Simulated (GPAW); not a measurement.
# TiB2: relaxation of cell and atoms with PBEsol

Crystal: TiB2.

```
Ti B
1.0
     3.02920    0.00000    0.00000
    -1.51460    2.62336    0.00000
     0.00000    0.00000    3.22840
Ti B
1 2
Direct
  0.00000 0.00000 0.00000
  0.66667 0.33333 0.50000
  0.33333 0.66667 0.50000
```

```json
{
 "Program": "GPAW 26.7.0",
 "Task": "relaxation of cell and atoms",
 "Functional": "PBEsol",
 "Potentials or basis": "PAW data sets generated in the run's folder for this functional",
 "Cutoff": "800 eV",
 "Basis": "pw",
 "k mesh": "7 × 7 × 6",
 "Occupations": "fermi-dirac, width 0.05 eV",
 "Spin": "no spin polarisation",
 "Target pressure": "10 GPa",
 "Maxiter": "150",
 "Optimizer": "BFGS",
 "Fmax": "0.02 eV/Å",
 "Max steps": "60",
 "Convergence": "density=1e-05 forces=0.0001"
}
```

| Quantity | Value |
| --- | --- |
| Relaxed volume | 8.10 Å³/atom |
| Relaxed cell | a = 2.990 Å, b = 2.990 Å, c = 3.140 Å, α = 90.00°, β = 90.00°, γ = 120.00° |
| Space group after relaxing (to 0.05 Å) | P6/mmm (No. 191) |
| Energy change on relaxing (the enthalpy is what falls) | +6.9 meV/atom |
| Ionic steps | 7 |
| Pressure after relaxing | 9.9 GPa |
| Band gap on the k mesh | none (metal or under the smearing width) |

Step by step:
```tsv
step	energy change (eV)	largest force (eV/Å)	pressure (GPa)	volume (Å³)
1	0.0000	0.0000	-4.65	25.66
2	-0.0052	0.0000	-1.82	25.37
3	0.0264	0.0000	10.87	24.25
4	0.0229	0.0000	10.24	24.30
5	0.0182	0.0000	9.41	24.35
6	0.0187	0.0000	9.49	24.33
7	0.0208	0.0000	9.86	24.30
```

Final structure:
```cif
data_structure
_symmetry_space_group_name_H-M 'P 1'
_symmetry_Int_Tables_number 1
_cell_length_a 2.9896
_cell_length_b 2.9896
_cell_length_c 3.1396
_cell_angle_alpha 90.000
_cell_angle_beta 90.000
_cell_angle_gamma 120.000
_cell_volume 24.30
loop_
_atom_site_label
_atom_site_type_symbol
_atom_site_fract_x
_atom_site_fract_y
_atom_site_fract_z
_atom_site_occupancy
Ti1 Ti 0.00000 0.00000 0.00000 1
B1 B 0.66667 0.33333 0.50000 1
B2 B 0.33333 0.66667 0.50000 1
```

Levels at points of the mesh, in eV from the Fermi level:
| k point | band 7 | band 8 | band 9 | band 10 | band 11 | band 12 |
| --- | --- | --- | --- | --- | --- | --- |
| (0.00, 0.00, 0.00) | -2.71 | -2.14 | -2.05 | 2.19 | 2.19 | 4.15 |
| (0.00, 0.00, 0.50) | -0.48 | -0.48 | -0.18 | -0.18 | 0.57 | 0.57 |

It took 78 s on 1 thread of Arm Neoverse V2, with other jobs on the host, peak memory 0.24 GiB.

Caveat: the real-space grid changes only in steps as the cell moves.
